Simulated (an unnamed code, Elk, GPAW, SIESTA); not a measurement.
InPd: programs and potentials compared

```xyz
2
Lattice="3.2719 0.0000 0.0000 0.0000 3.2719 0.0000 0.0000 0.0000 3.2719" Properties=species:S:1:pos:R:3 pbc="T T T"
In    0.0000    0.0000    0.0000
Pd    1.6359    1.6359    1.6359
```

The cell comes from a database or a generator and needn't be the stable form of this composition.

Alike in all runs: task equation of state; functional LDA; k mesh 8 × 8 × 8; occupations fermi-dirac, width 0.05 eV; no spin polarisation; no spin-orbit coupling. LDA stands for any of its common fits.

| program and potentials | plane-wave cutoff (eV) | notes | equilibrium volume (Å³/atom) | bulk modulus (GPa) |
| --- | --- | --- | --- | --- |
| SIESTA, files PseudoDojo sr-lda-0.4.1-standard, DZP (energy shift 0.003 Ry; two zetas on semicore shells) | - | atomic basis | 16.66 | 160.2 |
| Elk, all-electron APW+lo, large basis | - | - | 16.61 | 156.4 |
| GPAW, the program's PAW data sets (release 1.2.1) made for this functional | 600 | - | 16.59 | 155.6 |
| unnamed code, all-electron LAPW, scalar-relativistic | - | - | 16.61 | 155.8 |

The equilibrium volume spans 16.59 (GPAW, the program's PAW data sets (release 1.2.1) made for this functional) to 16.66 Å³/atom (SIESTA, files PseudoDojo sr-lda-0.4.1-standard, DZP (energy shift 0.003 Ry; two zetas on semicore shells)), with all-electron results at 16.61. The bulk modulus spans 155.6 (GPAW, the program's PAW data sets (release 1.2.1) made for this functional) to 160.2 GPa (SIESTA, files PseudoDojo sr-lda-0.4.1-standard, DZP (energy shift 0.003 Ry; two zetas on semicore shells)), with all-electron results at 155.8 to 156.4. Rows in atomic bases carry the error of their basis and grid, which can be large. For a metal such a mesh isn't converged, which the comparison doesn't need.

The functional is the same throughout but for its coding, so the spread measures potentials, basis and numerics; runs on potential files found faulty are left out.

Wall times with 2 atoms in the input: LDA equation of state in the unnamed code, 2.3 min on one thread, on Arm Neoverse processors. The hosts were shared, and the unnamed code was a development build.
